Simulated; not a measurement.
# ZrSe₂ — ⁹¹Zr NMR of the central transition

Cell: a Materials Project structure (computed, not necessarily an observed phase), atoms as given.

```xyz
3
Lattice="3.8112 0.0000 0.0000 -1.9056 3.3006 0.0000 0.0000 0.0000 6.3999" Properties=species:S:1:pos:R:3 pbc="T T T"
Zr    0.0000    0.0000    0.0000
Se    1.9056    1.1002    4.8376
Se    0.0000    2.2004    1.5623
```

Atom numbers follow the list; atoms alike are taken as one site, whose name carries the number of the first.

Computed with an electronic-structure code: DFT, r2SCAN, plane waves and PAW, scalar-relativistic, 500 eV cutoff, Γ-centred 10×10×5 k-points, Fermi–Dirac smearing 0.01 eV.

⁹¹Zr has I = 5/2 and Q = -176.0 mb (Pyykkö 2018); at 9.4 T its Larmor frequency is ν₀ = 37.4 MHz. Only the quadrupole interaction is simulated: positions count from each site's isotropic chemical shift, and J coupling is left out, as are shift anisotropy and dipolar coupling, which fast spinning averages.

Problem. Give C_Q, η, the quadrupolar product P_Q = |C_Q|(1 + η²/3)^½, the second-order isotropic shift and the breadth of the pattern (fast magic-angle spinning) for each Zr site.

Solution. 

```
site     first shell  C_Q (MHz)     η  P_Q (MHz)  δ_QIS (ppm)  breadth (kHz)
  Zr  6 Se at 2.70 Å       8.25  0.00       8.25         -293           23.4
```

δ_QIS = −(ν_Q²/30ν₀²)[I(I+1) − 3/4](1 + η²/3) × 10⁶ ppm with ν_Q = 3|C_Q|/[2I(2I−1)]; it falls as 1/B₀² in ppm, and the breadth as 1/B₀ in kHz.

The broadest static pattern spans 57 kHz. The table holds for spinning faster than that; slower spinning leaves sidebands.

An axis of threefold or higher order runs through Zr, so V_zz lies along it and η is zero.

Without spin–orbit coupling (the program notes it for Zr) the gradients can shift by some per cent, and by up to a factor of two, as the program warns.

Cost: the run behind this (3 atoms in its input) took 21 s (wall time) on one thread of Arm Neoverse V2, with a peak memory of 0.62 GiB. Command: `dft run input.yaml --threads 1 --pin off --max-ram 3072MiB --backend cpu --events-out ev --progress --plain --runs-dir out`. The host was shared, and the program was a development build.
